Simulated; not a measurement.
## TaRu: Fe on a Ru site

All numbers below come from DFT PBE, scalar-relativistic, plane waves, PAW. (420 eV cutoff, 4×4×4 k-mesh, Gaussian smearing of 0.10 eV, collinear spin)

Host crystal, relaxed:

```xyz
2
Lattice="3.0563 0.0000 0.0000 0.0000 3.0563 0.0000 0.0000 0.0000 3.4226" Properties=species:S:1:pos:R:3 pbc="T T T"
Ta    1.5282    1.5282    1.7113
Ru    0.0000    0.0000    0.0000
```

Supercell of 32 atoms, rows in host cell vectors: -2 -2 0; 2 -2 0; 0 2 2. Atoms relax at the host's cell, keeping the symmetry that the supercell leaves at the site. The cell is small, so energies carry finite-size errors of tenths of an eV. The host is a metal. Atoms are taken from and returned to the elements' standard states.

Spin-orbit coupling is left out, which matters for the bands and energies of heavy elements.

Defect: Fe on a Ru site at (0.000, 0.000, 0.000) of the host cell.

What is the formation energy of the neutral defect?

0.42 eV.

Does the neutral defect carry a moment, and how do its surroundings relax?

It changes the cell's moment by 1.00 μB. The nearest neighbours before are 8 Ta at 2.76 Å; after relaxation the atoms near the site are 8 Ta at 2.72 Å; the largest move is 0.04 Å.

Timing: 5 of the runs behind this needed 5.1 s to 11 min of wall time each (median 18 s), on 1 to 4 threads of Arm Neoverse N1 or Arm Neoverse V2 (where recorded). Of these: PBE single point, 73 s on 4 threads; PBE relaxation, 11 min on 4 threads. The times give a sense of scale, and aren't a controlled comparison. Some machines were shared, and the program was a development build.
